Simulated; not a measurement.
**P2W: the effect of functional**

Crystal: P2W.

```xyz
6
Lattice="1.5824 -5.5800 0.0000 1.5824 5.5800 0.0000 0.0000 0.0000 4.9732" Properties=species:S:1:pos:R:3 pbc="T T T"
W     1.5824    4.5405    2.4866
W     1.5824   -4.5405    0.0000
P     1.5824    2.2543    1.4935
P     1.5824   -2.2543    3.9801
P     1.5824    0.7823    3.0670
P     1.5824   -0.7823    0.5804
```

Alike in all runs:

* Program: an electronic-structure code
* Task: band structure
* Potentials or basis: all-electron LAPW, scalar-relativistic
* Basis error allowed: 0.002 eV/atom
* k mesh: 9 × 9 × 6
* Occupations: fermi-dirac, width 0.05 eV
* Spin: no spin polarisation

Task: One run gave: pressure 1.6 GPa; largest force 0.15 eV/Å. Which functional did it use?
A. r2SCAN
B. PBEsol
C. LDA

Result: A.

```tsv
functional	cutoff	pressure (GPa)	largest force (eV/Å)
PBEsol	243 eV (chosen from the basis error)	-2.1	0.19
LDA	244 eV (chosen from the basis error)	-5.3	0.25
r2SCAN	243 eV (chosen from the basis error)	1.6	0.15
```

Wall times with 6 atoms in the input: r2SCAN band structure, 3.5 min; LDA band structure, 3.6 min; PBEsol band structure, 4 min. They ran on 4 threads of Intel Xeon at 2.5 GHz (Skylake/Cascade Lake). Each time covers all that its run computed. The hosts were shared, and the program was a development build.
